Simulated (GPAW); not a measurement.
Input of a GPAW 26.7.0 run:

The input run.py:

```python
from ase.eos import EquationOfState
from ase.io import Trajectory, read
from ase.units import GPa
from gpaw import GPAW, PW

atoms = read('BP.xyz')

traj = Trajectory('eos.traj', 'w')
volumes, energies = [], []
for x in [0.94, 0.96, 0.98, 1.0, 1.02, 1.04, 1.06]:
    a = atoms.copy()
    a.set_cell(atoms.cell * x**(1 / 3), scale_atoms=True)
    calc = GPAW(mode=PW(800),
                xc='MGGA_X_SCAN+MGGA_C_SCAN',
                kpts={'size': (10, 10, 10), 'gamma': True},
                occupations={'name': 'fermi-dirac', 'width': 0.05},
                nbands=11,
                convergence={'density': 1e-05, 'energy': 1e-05},
                maxiter=150,
                txt=f'eos-{x:.2f}.txt')
    a.calc = calc
    energies.append(a.get_potential_energy(force_consistent=True))
    volumes.append(a.get_volume())
    p = -a.get_stress()[:3].mean() / GPa
    calc.write(f'eos-{x:.2f}.gpw')
    traj.write(a)
    print(f'{x:.2f} {volumes[-1]:10.4f} A^3 {energies[-1]:14.6f} eV {p:9.3f} GPa', flush=True)

v0, e0, B = EquationOfState(volumes, energies, eos='birchmurnaghan').fit()
print(f'V0 = {v0:.4f} A^3, E0 = {e0:.6f} eV, B0 = {B / GPa:.2f} GPa')
```

The input BP.xyz:

```xyz
2
Lattice="0.0000000000 2.2690000000 2.2690000000 2.2690000000 0.0000000000 2.2690000000 2.2690000000 2.2690000000 0.0000000000" Properties=species:S:1:pos:R:3 pbc="T T T"
P      3.4035000000      3.4035000000      3.4035000000
B      0.0000000000      0.0000000000      0.0000000000
```

Potentials or basis: GPAW PAW data sets (gpaw-data 1.2.1), pw.

Command:

```console
$ OMP_NUM_THREADS=1 python run.py
```

Task: What does it give for the equilibrium volume?

Result: 11.61 Å³/atom (rough: see the caveat).

Task: What does it give for the bulk modulus?

Result: 176 GPa (rough).

Energy against volume, from the lowest point:
```
volume (Å³/atom)  energy (meV/atom)
          10.981              20.25
          11.214               7.73
          11.448               1.13
          11.682               0.00
          11.915               4.24
          12.149              12.68
          12.383              25.30
```

Caveat: the PAW data sets were made with another functional, which shifts forces and pressure a little.

Time and hardware: the SCAN equation of state behind this (2 atoms in its input) took 4.4 min (wall time) on one thread of Intel Xeon Platinum 8375C (Ice Lake). The host was shared with other jobs, which can slow a run.
